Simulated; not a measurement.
Formation energy of La₂Si₃

Method: PBE with spin–orbit coupling; two-component spinors; PAW, 420 eV, Γ-centred 10×10×10 mesh, 0.05 eV Gaussian smearing; PAW files: the program's generated set soft_2.

The chain of runs began from a structure of the Materials Project database, expanded in volume; all values here are this work's own. Such entries can be computed or ordered models and not known phases.

Symmetry: Imm2, No. 44, orthorhombic system. The conventional cell has a = 4.017 Å, b = 4.318 Å, c = 14.439 Å, α = 90.00°, β = 90.00°, γ = 90.00°. La (site symmetry mm2) is surrounded by 8 Si at 3.12 to 3.29 Å. La (site symmetry mm2) is surrounded by 10 Si at 3.16 to 3.27 Å. Si (site symmetry mm2) is surrounded by 1 Si at 2.35 Å. Si (site symmetry mm2) is surrounded by 2 Si at 2.41 Å. Si (site symmetry mm2) has 3 Si at 2.35 to 2.41 Å as nearest neighbours. (Shells end 15 % past the nearest neighbour.)

The elements were computed in their standard states with the same datasets, cutoff and functional. Total energies depend on the potentials used, so only differences within one code and one set of settings carry meaning.

Energy of the relaxed cell (5 atoms, smearing extrapolated to zero): -14421.466 eV. Elements, in eV/atom: La -6255.409, Si -635.812.

Problem. What is the formation energy?

Solution. [-14421.466 − (2 × -6255.409 + 3 × -635.812)] / 5 = -0.64 eV/atom, or -62 kJ per mole of atoms.

The value is for 0 K, without zero-point energy. A negative value shows stability against the elements alone, not against other compounds or structures.

Time and hardware: the run behind this (5 atoms in its input, 3 SCF iterations) took 9.5 min on 4 threads of AMD EPYC 7R43 (Zen 3), with a peak memory of 4.8 GiB. Launch command: `dft run input.yaml --threads 4 --pin off --max-ram 8192MiB --backend cpu --events-out ev --progress --plain --runs-dir out`. The host was shared, so the time is rough. The program was a development build.
